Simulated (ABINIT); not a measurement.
TiSi, 2 atoms in the cell. It takes space group Cmmm (No. 65, orthorhombic). Conventional cell: a = 3.632 Å, b = 4.235 Å, c = 3.804 Å, α = 90.00°, β = 90.00°, γ = 90.00°. Ti (site symmetry mmm) has 8 Si at 2.63 to 2.85 Å and 4 Ti at 2.79 Å as nearest neighbours. Around Si (site symmetry mmm) lie 8 Ti at 2.63 to 2.85 Å and 4 Si at 2.79 Å. The cell comes from a database or a generator and needn't be the stable form of this composition.

| Item | Value |
| --- | --- |
| Program | ABINIT 10.8.3 (patched build) |
| Task | single point |
| Functional | PBE |
| Potentials or basis | SG15 NC PBE v1.2 |
| Cutoff | 707 eV |
| k mesh | 10 × 10 × 7 |
| Occupations | fermi-dirac, width 0.05 eV |
| Spin | no spin polarisation |

Potentials or basis: SG15 NC PBE v1.2.

Run with:

```bash
$ abinit run.abi > log 2>&1
```

Hardware: 1 thread of Arm Neoverse V1, with other jobs on the host.

Q: How long does it take, and how much memory?

A: Run time: 57 s on 1 thread of Arm Neoverse V1, with other jobs on the host, peak memory 0.08 GiB. Counts: scf iterations 11, mpi ranks 1, k points 124, bands 12, plane waves 1270.
